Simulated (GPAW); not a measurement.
# Sn (I4_1/amd) in GPAW: relaxation of cell and atoms with rSCAN

Aim: the relaxation of cell and atoms of Sn with rSCAN.

All numbers are computed with GPAW 26.7.0; they aren't measurements. Logs are shortened: lines on timing, memory, paths and dates and some standing lists are left out, and cuts for length are marked. The log counts tension as positive stress, the text compression.

### 1 Starting point

The structure is tetragonal, space group I4_1/amd (No. 141). The conventional cell has a = 5.880 Å, b = 5.880 Å, c = 3.199 Å, α = 90.00°, β = 90.00°, γ = 90.00°. Around Sn (site symmetry -4m2) lie 6 Sn at 3.05 to 3.20 Å.

### 2 Relaxation of cell and atoms, rSCAN

Contents of run.py:

```python
from ase.filters import FrechetCellFilter
from ase.io import read, write
from ase.optimize import BFGS
from gpaw import GPAW, PW

atoms = read('Sn.xyz')

calc = GPAW(mode=PW(600),
            xc='MGGA_X_RSCAN+MGGA_C_RSCAN',
            kpts={'size': (7, 7, 7), 'gamma': True},
            occupations={'name': 'fermi-dirac', 'width': 0.05},
            nbands=24,
            convergence={'density': 1e-06, 'energy': 1e-06, 'eigenstates': 1e-10},
            maxiter=150,
            txt='gpaw.txt')
atoms.calc = calc
opt = BFGS(FrechetCellFilter(atoms), trajectory='relax.traj', logfile='-')
done = opt.run(fmax=0.02, steps=60)
calc.write('gs.gpw')
write('result.traj', atoms)
print('Converged:', done)
print('Cell:', atoms.cell.cellpar().round(4))
print('Volume:', round(atoms.get_volume(), 4))
print(atoms.get_scaled_positions().round(5))
```

Contents of Sn.xyz:

```xyz
2
Lattice="-2.9401404553 2.9401404553 1.5993019889 2.9401404553 -2.9401404553 1.5993019889 2.9401404553 2.9401404553 -1.5993019889" Properties=species:S:1:pos:R:3 pbc="T T T"
Sn     0.0000000000      0.0000000000      0.0000000000
Sn     0.0000000000      2.9401404553      0.7996509944
```

Potentials or basis: GPAW PAW data sets (gpaw-data 1.2.1), pw.

Command:

```sh
OMP_NUM_THREADS=1 python run.py
```

gpaw.txt:

```text
__  _  _
 | _ |_)|_||  |
 |__||  | ||/\| - 26.7.0

Input parameters:
  mode=PW(ecut=600.0),
  convergence={'density': 1e-06, 'energy': 1e-06, 'eigenstates': 1e-10},
  kpts=MonkhorstPack(size=(7, 7, 7), gamma=True),
  maxiter=150,
  nbands=24,
  occupations=Occupations(name='fermi-dirac', width=0.05),
  xc=XC(name='MGGA_X_RSCAN+MGGA_C_RSCAN')

Diagonalizing LCAO Hamiltonian
Converting LCAO to pw mode

         Sn

       Sn

Atoms  # Å, Bohr magnetons
|   | symbol |        x |        y |        z |    initial magnetic moments |
|---|--------|----------|----------|----------|-----------------------------|
| 0 |     Sn | 0.000000 | 0.000000 | 0.000000 | ( 0.0000,  0.0000,  0.0000) |
| 1 |     Sn | 0.000000 | 2.940140 | 0.799651 | ( 0.0000,  0.0000,  0.0000) |

Unit cell  # Å
| periodic |         x |         y |         z |  lengths |     angles |
|----------|-----------|-----------|-----------|----------|------------|
|      yes | -2.940140 |  2.940140 |  1.599302 | 4.454954 |  97.404686 |
|      yes |  2.940140 | -2.940140 |  1.599302 | 4.454954 |  97.404686 |
|      yes |  2.940140 |  2.940140 | -1.599302 | 4.454954 | 137.923144 |

Number of symmetries: 8
Symmetry operations  # r_c * U_cc + t_c -> r_c
|   | kind |            matrix            |
|---|------|------------------------------|
| 0 |  σ   |  1, 1, 1,  0, 0,-1,  0,-1, 0 |
| 1 |  E   |  1, 0, 0,  0, 1, 0,  0, 0, 1 |
| 2 |  C2  |  0, 1, 0,  1, 0, 0, -1,-1,-1 |
| 3 |  S4  |  0, 0, 1, -1,-1,-1,  0, 1, 0 |
| 4 |  σ   |  0, 0,-1,  1, 1, 1, -1, 0, 0 |
| 5 |  C2  |  0,-1, 0, -1, 0, 0,  0, 0,-1 |
| 6 |  C2  | -1, 0, 0,  0,-1, 0,  1, 1, 1 |
| 7 |  S4  | -1,-1,-1,  0, 0, 1,  1, 0, 0 |
[... 143 lines left out ...]
Fermi level: 6.739
Eigenvalues  # (at kpt = [0.000, 0.000, 0.000])
| band index |      eig [eV] | occ [0-2] |
|------------|---------------|-----------|
|          0 |       -15.597 |     2.000 |
|        ... |               |           |
|          6 |       -15.291 |     2.000 |
|          7 |       -15.291 |     2.000 |
|          8 |       -15.201 |     2.000 |
|          9 |       -15.096 |     2.000 |
|         10 |        -4.705 |     2.000 |
|         11 |         3.091 |     2.000 |
[... 8 lines left out ...]
|         20 |        17.718 |     0.000 |
|         21 |        18.461 |     0.000 |
|        ... |               |           |
|         23 |        18.886 |     0.000 |

No gap
No difference between direct/indirect transitions

Stress tensor  # eV/Ang^3
|         x |        y |         z |
|-----------|----------|-----------|
|  0.004124 | 0.000000 | -0.000000 |
|  0.000000 | 0.004124 |  0.000000 |
| -0.000000 | 0.000000 | -0.003337 |

Forces  # eV/Ang
|        x |        y |       z |
|----------|----------|---------|
|  0.00000 | -0.00000 | 0.00000 |  # Sn   0
| -0.00000 |  0.00000 | 0.00000 |  # Sn   1

Interpolating wave functions to new cell

         Sn

       Sn

Atoms  # Å, Bohr magnetons
|   | symbol |         x |         y |        z |    initial magnetic moments |
|---|--------|-----------|-----------|----------|-----------------------------|
| 0 |     Sn |  0.000000 | -0.000000 | 0.000000 | ( 0.0000,  0.0000,  0.0000) |
| 1 |     Sn | -0.000000 |  2.937747 | 0.800178 | ( 0.0000,  0.0000,  0.0000) |

Unit cell  # Å
| periodic |         x |         y |         z |  lengths |     angles |
|----------|-----------|-----------|-----------|----------|------------|
|      yes | -2.937747 |  2.937747 |  1.600356 | 4.452174 |  97.423825 |
|      yes |  2.937747 | -2.937747 |  1.600356 | 4.452174 |  97.423825 |
|      yes |  2.937747 |  2.937747 | -1.600356 | 4.452174 | 137.866534 |

Number of symmetries: 8
Symmetry operations  # r_c * U_cc + t_c -> r_c
|   | kind |            matrix            |
|---|------|------------------------------|
| 0 |  σ   |  1, 1, 1,  0, 0,-1,  0,-1, 0 |
| 1 |  E   |  1, 0, 0,  0, 1, 0,  0, 0, 1 |
| 2 |  C2  |  0, 1, 0,  1, 0, 0, -1,-1,-1 |
| 3 |  S4  |  0, 0, 1, -1,-1,-1,  0, 1, 0 |
| 4 |  σ   |  0, 0,-1,  1, 1, 1, -1, 0, 0 |
| 5 |  C2  |  0,-1, 0, -1, 0, 0,  0, 0,-1 |
| 6 |  C2  | -1, 0, 0,  0,-1, 0,  1, 1, 1 |
| 7 |  S4  | -1,-1,-1,  0, 0, 1,  1, 0, 0 |

BZ-sampling:
  Number of BZ points: 343
  Number of IBZ points: 40

  Monkhorst-Pack size: [7, 7, 7]
  Monkhorst-Pack shift: [0, 0, 0]

K-points  # in reciprocal-cell coordinates
|     |                                coordinates |     weight |
|-----|--------------------------------------------|------------|
|   0 | (  0.00000000,   0.00000000,   0.00000000) | 0.00291545 |
|   1 | (  0.14285714,  -0.14285714,   0.00000000) | 0.01166181 |
|   2 | (  0.14285714,  -0.14285714,   0.14285714) | 0.01166181 |
|   3 | (  0.14285714,   0.00000000,   0.00000000) | 0.02332362 |
|   4 | (  0.14285714,   0.14285714,  -0.14285714) | 0.00583090 |
|   5 | (  0.28571429,  -0.28571429,   0.00000000) | 0.01166181 |
|   6 | (  0.28571429,  -0.28571429,   0.14285714) | 0.02332362 |
|   7 | (  0.28571429,  -0.28571429,   0.28571429) | 0.01166181 |
|   8 | (  0.28571429,  -0.14285714,   0.00000000) | 0.04664723 |
[... 125 lines left out ...]
Fermi level: 6.751
Eigenvalues  # (at kpt = [0.000, 0.000, 0.000])
| band index |      eig [eV] | occ [0-2] |
|------------|---------------|-----------|
|          0 |       -15.588 |     2.000 |
|        ... |               |           |
|          6 |       -15.281 |     2.000 |
|          7 |       -15.281 |     2.000 |
|          8 |       -15.189 |     2.000 |
|          9 |       -15.084 |     2.000 |
|         10 |        -4.701 |     2.000 |
|         11 |         3.121 |     2.000 |
[... 8 lines left out ...]
|         20 |        17.738 |     0.000 |
|         21 |        18.455 |     0.000 |
|        ... |               |           |
|         23 |        18.869 |     0.000 |

No gap
No difference between direct/indirect transitions

Stress tensor  # eV/Ang^3
|        x |        y |         z |
|----------|----------|-----------|
| 0.003590 | 0.000000 |  0.000000 |
| 0.000000 | 0.003590 |  0.000000 |
| 0.000000 | 0.000000 | -0.003216 |

Forces  # eV/Ang
|        x |       y |       z |
|----------|---------|---------|
| -0.00000 | 0.00000 | 0.00000 |  # Sn   0
|  0.00000 | 0.00000 | 0.00000 |  # Sn   1

Interpolating wave functions to new cell

         Sn

       Sn

Atoms  # Å, Bohr magnetons
|   | symbol |        x |        y |        z |    initial magnetic moments |
|---|--------|----------|----------|----------|-----------------------------|
| 0 |     Sn | 0.000000 | 0.000000 | 0.000000 | ( 0.0000,  0.0000,  0.0000) |
| 1 |     Sn | 0.000000 | 2.918093 | 0.804996 | ( 0.0000,  0.0000,  0.0000) |

Unit cell  # Å
| periodic |         x |         y |         z |  lengths |     angles |
|----------|-----------|-----------|-----------|----------|------------|
|      yes | -2.918093 |  2.918093 |  1.609991 | 4.429741 |  97.590742 |
|      yes |  2.918093 | -2.918093 |  1.609991 | 4.429741 |  97.590742 |
|      yes |  2.918093 |  2.918093 | -1.609991 | 4.429741 | 137.375497 |

Number of symmetries: 8
Symmetry operations  # r_c * U_cc + t_c -> r_c
|   | kind |            matrix            |
|---|------|------------------------------|
| 0 |  σ   |  1, 1, 1,  0, 0,-1,  0,-1, 0 |
| 1 |  E   |  1, 0, 0,  0, 1, 0,  0, 0, 1 |
| 2 |  C2  |  0, 1, 0,  1, 0, 0, -1,-1,-1 |
| 3 |  S4  |  0, 0, 1, -1,-1,-1,  0, 1, 0 |
| 4 |  σ   |  0, 0,-1,  1, 1, 1, -1, 0, 0 |
| 5 |  C2  |  0,-1, 0, -1, 0, 0,  0, 0,-1 |
| 6 |  C2  | -1, 0, 0,  0,-1, 0,  1, 1, 1 |
| 7 |  S4  | -1,-1,-1,  0, 0, 1,  1, 0, 0 |
[... 151 lines left out ...]
|        ... |               |           |
|          6 |       -15.204 |     2.000 |
|          7 |       -15.204 |     2.000 |
|          8 |       -15.104 |     2.000 |
|          9 |       -14.995 |     2.000 |
|         10 |        -4.672 |     2.000 |
|         11 |         3.365 |     2.000 |
[... 8 lines left out ...]
|         20 |        17.873 |     0.000 |
|         21 |        18.386 |     0.000 |
|        ... |               |           |
|         23 |        18.769 |     0.000 |

No gap
No difference between direct/indirect transitions

Stress tensor  # eV/Ang^3
|         x |         y |         z |
|-----------|-----------|-----------|
| -0.000791 |  0.000000 | -0.000000 |
|  0.000000 | -0.000791 |  0.000000 |
| -0.000000 |  0.000000 | -0.002221 |

Forces  # eV/Ang
|       x |       y |        z |
|---------|---------|----------|
| 0.00000 | 0.00000 | -0.00000 |  # Sn   0
| 0.00000 | 0.00000 |  0.00000 |  # Sn   1

Interpolating wave functions to new cell

         Sn

       Sn

Atoms  # Å, Bohr magnetons
|   | symbol |        x |        y |        z |    initial magnetic moments |
|---|--------|----------|----------|----------|-----------------------------|
| 0 |     Sn | 0.000000 | 0.000000 | 0.000000 | ( 0.0000,  0.0000,  0.0000) |
| 1 |     Sn | 0.000000 | 2.917458 | 0.805625 | ( 0.0000,  0.0000,  0.0000) |

Unit cell  # Å
| periodic |         x |         y |         z |  lengths |     angles |
|----------|-----------|-----------|-----------|----------|------------|
|      yes | -2.917458 |  2.917458 |  1.611250 | 4.429363 |  97.603997 |
|      yes |  2.917458 | -2.917458 |  1.611250 | 4.429363 |  97.603997 |
|      yes |  2.917458 |  2.917458 | -1.611250 | 4.429363 | 137.336709 |

Number of symmetries: 8
Symmetry operations  # r_c * U_cc + t_c -> r_c
|   | kind |            matrix            |
|---|------|------------------------------|
| 0 |  σ   |  1, 1, 1,  0, 0,-1,  0,-1, 0 |
| 1 |  E   |  1, 0, 0,  0, 1, 0,  0, 0, 1 |
| 2 |  C2  |  0, 1, 0,  1, 0, 0, -1,-1,-1 |
| 3 |  S4  |  0, 0, 1, -1,-1,-1,  0, 1, 0 |
| 4 |  σ   |  0, 0,-1,  1, 1, 1, -1, 0, 0 |
| 5 |  C2  |  0,-1, 0, -1, 0, 0,  0, 0,-1 |
| 6 |  C2  | -1, 0, 0,  0,-1, 0,  1, 1, 1 |
| 7 |  S4  | -1,-1,-1,  0, 0, 1,  1, 0, 0 |
[... 150 lines left out ...]
|        ... |               |           |
|          6 |       -15.208 |     2.000 |
|          7 |       -15.208 |     2.000 |
|          8 |       -15.107 |     2.000 |
|          9 |       -14.998 |     2.000 |
|         10 |        -4.674 |     2.000 |
|         11 |         3.371 |     2.000 |
[... 8 lines left out ...]
|         20 |        17.866 |     0.000 |
|         21 |        18.364 |     0.000 |
|        ... |               |           |
|         23 |        18.738 |     0.000 |

No gap
No difference between direct/indirect transitions

Stress tensor  # eV/Ang^3
|         x |         y |         z |
|-----------|-----------|-----------|
| -0.000827 | -0.000000 | -0.000000 |
| -0.000000 | -0.000827 |  0.000000 |
| -0.000000 |  0.000000 | -0.001867 |

Forces  # eV/Ang
|       x |       y |       z |
|---------|---------|---------|
| 0.00000 | 0.00000 | 0.00000 |  # Sn   0
| 0.00000 | 0.00000 | 0.00000 |  # Sn   1

Interpolating wave functions to new cell

         Sn

       Sn

Atoms  # Å, Bohr magnetons
|   | symbol |        x |        y |        z |    initial magnetic moments |
|---|--------|----------|----------|----------|-----------------------------|
| 0 |     Sn | 0.000000 | 0.000000 | 0.000000 | ( 0.0000,  0.0000,  0.0000) |
| 1 |     Sn | 0.000000 | 2.917316 | 0.808135 | ( 0.0000,  0.0000,  0.0000) |

Unit cell  # Å
| periodic |         x |         y |         z |  lengths |     angles |
|----------|-----------|-----------|-----------|----------|------------|
|      yes | -2.917316 |  2.917316 |  1.616271 | 4.431004 |  97.646034 |
|      yes |  2.917316 | -2.917316 |  1.616271 | 4.431004 |  97.646034 |
|      yes |  2.917316 |  2.917316 | -1.616271 | 4.431004 | 137.213887 |

Number of symmetries: 8
Symmetry operations  # r_c * U_cc + t_c -> r_c
|   | kind |            matrix            |
|---|------|------------------------------|
| 0 |  σ   |  1, 1, 1,  0, 0,-1,  0,-1, 0 |
| 1 |  E   |  1, 0, 0,  0, 1, 0,  0, 0, 1 |
| 2 |  C2  |  0, 1, 0,  1, 0, 0, -1,-1,-1 |
| 3 |  S4  |  0, 0, 1, -1,-1,-1,  0, 1, 0 |
| 4 |  σ   |  0, 0,-1,  1, 1, 1, -1, 0, 0 |
| 5 |  C2  |  0,-1, 0, -1, 0, 0,  0, 0,-1 |
| 6 |  C2  | -1, 0, 0,  0,-1, 0,  1, 1, 1 |
| 7 |  S4  | -1,-1,-1,  0, 0, 1,  1, 0, 0 |
[... 150 lines left out ...]
|        ... |               |           |
|          6 |       -15.242 |     2.000 |
|          7 |       -15.242 |     2.000 |
|          8 |       -15.140 |     2.000 |
|          9 |       -15.031 |     2.000 |
|         10 |        -4.685 |     2.000 |
|         11 |         3.360 |     2.000 |
[... 8 lines left out ...]
|         20 |        17.813 |     0.000 |
|         21 |        18.256 |     0.000 |
|        ... |               |           |
|         23 |        18.642 |     0.000 |

No gap
No difference between direct/indirect transitions

Stress tensor  # eV/Ang^3
|         x |         y |         z |
|-----------|-----------|-----------|
| -0.000291 |  0.000000 |  0.000000 |
|  0.000000 | -0.000291 |  0.000000 |
|  0.000000 |  0.000000 | -0.000171 |

Forces  # eV/Ang
|       x |       y |        z |
|---------|---------|----------|
| 0.00000 | 0.00000 | -0.00000 |  # Sn   0
| 0.00000 | 0.00000 |  0.00000 |  # Sn   1

# Writing to gs.gpw (mode='')
```

Run time: 21 min. Hardware: 1 thread of Arm Neoverse V1, shared host; peak memory 0.63 GiB.

Results:

| Quantity | Value |
| --- | --- |
| Free energy | -75.2654 eV |
| Relaxed volume | 27.51 Å³/atom |
| Relaxed cell | a = 4.431 Å, b = 4.431 Å, c = 4.431 Å, α = 97.65°, β = 97.65°, γ = 137.21° |
| Space group after relaxing (to 0.05 Å) | I4_1/amd (No. 141) |
| Energy gained by relaxing | 1.4 meV/atom |
| Ionic steps | 5 |
| Pressure after relaxing | 0.0 GPa |
| Band gap on the k mesh | none (metal or under the smearing width) |

The path:
```csv
step,energy change (eV),largest force (eV/Å),pressure (GPa),volume (Å³)
1,0.0000,0.0000,-0.26,55.30
2,-0.0005,0.0000,-0.21,55.25
3,-0.0024,0.0000,0.20,54.84
4,-0.0025,0.0000,0.19,54.86
5,-0.0028,0.0000,0.04,55.02
```

Final structure:
```xyz
2
Lattice="-2.9173 2.9173 1.6163 2.9173 -2.9173 1.6163 2.9173 2.9173 -1.6163" Properties=species:S:1:pos:R:3 pbc="T T T"
Sn    0.0000    0.0000    0.0000
Sn    0.0000    2.9173    0.8081
```

Caveat: the real-space grid changes only in steps as the cell moves; the PAW data sets were made with another functional, which shifts forces and pressure a little.
